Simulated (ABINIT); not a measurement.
The system is YAs.

```
Y As
1.0
     0.00000    2.90500    2.90500
     2.90500    0.00000    2.90500
     2.90500    2.90500    0.00000
Y As
1 1
Direct
  0.50000 0.50000 0.50000
  0.00000 0.00000 0.00000
```

```yaml
Program: ABINIT 10.8.3 (patched build)
Task: single point
Functional: PBE
Potentials_or_basis: JTH PAW PBE v2.0
Cutoff: 435 eV
k_mesh: 8 × 8 × 8
Occupations: fermi-dirac, width 0.05 eV
Spin: no spin polarisation
```

On this cell: pressure 0.5 GPa; largest force zero by symmetry; band gap on the k mesh none (metal or under the smearing width).

The same run follows on a disturbed copy (atoms moved at random, drawn with an rms of 0.05 Å):

```
Y As
1.0
     0.00000    2.90500    2.90500
     2.90500    0.00000    2.90500
     2.90500    2.90500    0.00000
Y As
1 1
Cartesian
  2.9197 2.9302 2.9220
  0.0013 0.0209 0.0325
```

Q: What changes?

A: The energy (extrapolated to zero smearing) moves by +0.5 meV/atom; pressure 0.5 GPa; largest force 0.105 eV/Å; band gap on the k mesh none (metal or under the smearing width).

Forces in eV/Å, atoms in the order of the input:
```
Y   -0.067 -0.022  0.077
As   0.067  0.022 -0.077
```

Time and hardware: of two timed runs behind this (PBE single point; inputs of 2 atoms), the shorter took 20 s of wall time and the longer 2.4 min, on one thread of Arm Neoverse V1. Launch command: `abinit run.abi > log 2>&1`. The hosts were shared with other jobs.
